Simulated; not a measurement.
Input and command of a calculation (plane waves; scalar-relativistic PAW potentials unless the input names others):

```yaml
crystal:
  lattice:
    - [3.0552944367, 0.0, 0.0]
    - [-1.5276472183, 2.6459625982, 0.0]
    - [0.0, 0.0, 11.2397786486]
  atoms:
    - { symbol: Mo, position: [0.6666666667, 0.3333333333, 0.25] }
    - { symbol: Mo, position: [0.3333333333, 0.6666666667, 0.75] }
    - { symbol: S, position: [0.6666666667, 0.3333333333, 0.6104254434] }
    - { symbol: S, position: [0.3333333333, 0.6666666667, 0.3895745566] }
    - { symbol: S, position: [0.6666666667, 0.3333333333, 0.8895745566] }
    - { symbol: S, position: [0.3333333333, 0.6666666667, 0.1104254434] }
basis:
  ecutwfc: 420
kpoints:
  mp_grid: { grid: [12, 12, 4] }
hamiltonian:
  xc: pbesol
scf:
  occupations: { method: gaussian, width: 0.02 }
  max_iter: 60
output:
  forces: true
  eigenvalue: true
  stress: true
```

```bash
dft run input.yaml --threads 1 --pin off --max-ram 2560MiB --backend cpu --events-out ev --progress --plain --runs-dir out
```

Problem. What is wrong with this input?

Solution. The program refuses it, because of a misspelt key (the key output.eigenvalues typed as eigenvalue). With the key spelt rightly it is accepted.

Abridged log:
```
Error: YAML parse error: error: line 24 column 3: unknown field `eigenvalue`, expected one of write_density, write_potential, write_potential_components, volumetric_format, write_bands, fatbands, populations, hubbard, elf, band_densities, bader, dos, optics, efg, charged_corrections, wannier, polarization, topological_invariants, transmission, current_voltage, crpa, pair_interaction, rpa_energy, embedding, core_levels, xc_energy_on_converged_density, boltztrap, local_orbitals, orbitals, eigenstates, states_by_energy, atomic_orbital_hamiltonian, active_space, given_orbital_levels, support_matri ...
  --> <input>:24:3
   |
22 | output:
23 |   forces: true
24 |   eigenvalue: true
   |   ^ unknown field `eigenvalue`, expected one of write_density, write_potential, write_potential_components, volumetric_format, write_bands, fatbands, populations, hubbard, elf, band_densities, bader, dos, optics, efg, charged_corrections, wannier, polarization, topological_invariants, transmission, current_voltage, crpa, pair_interaction, rpa_energy, embedding, core_levels, xc_energy_on_converged_density, boltztrap, local_orbitals, orbitals, eigenstates, states_by_energy, atomic_orbital_hamiltonian, active_space, given_orbital_levels, support_matrices, forces, stress, cutoff_correction, e ...
25 |   stress: true
   |
```